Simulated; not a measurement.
A plane-wave DFT run (scalar-relativistic PAW potentials unless the input names others): input and command.

```yaml
crystal:
  lattice:
    - [2.4366534421, -1.4068195784, -0.0003836489]
    - [2.4366534421, 1.4068195784, -0.0003836489]
    - [-1.6073183404, 0.0, 4.481456585]
  atoms:
    - { symbol: Ni, position: [0.0, 0.0, 0.0] }
    - { symbol: O, position: [0.7359720422, 0.7359720422, 0.2101184456] }
    - { symbol: O, position: [0.2640279578, 0.2640279578, 0.7898815544] }
basis:
  ecutwfc: "30 meV"
kpoints:
  mp_grid: { grid: [12, 12, 6] }
hamiltonian:
  xc: pbesol
scf:
  occupations: { method: gaussian, width: 0.02 }
  max_iter: 60
output:
  forces: true
  eigenvalues: true
  stress: true
```

```bash
dft run input.yaml --threads 1 --pin off --max-ram 2560MiB --backend cpu --events-out ev --progress --plain --runs-dir out
```

Q: Will this input run?

A: The program refuses it, because of a cutoff in the wrong unit (basis.ecutwfc: 420 → "30 meV"). With the sound run's settings it is accepted.

Abridged log:
```
Error: inconsistent input (basis.ecutwfc, kpoints): the smallest per-k basis holds n_pw = 0 plane waves (k-point 1, counted from 0 among those solved) but the deck needs at least 16 band(s) per channel, and no run solves more bands than the smallest per-k basis has plane waves; raise basis.ecutwfc until the smallest per-k basis, which caps the automatic band count, holds at least 16 plane waves
```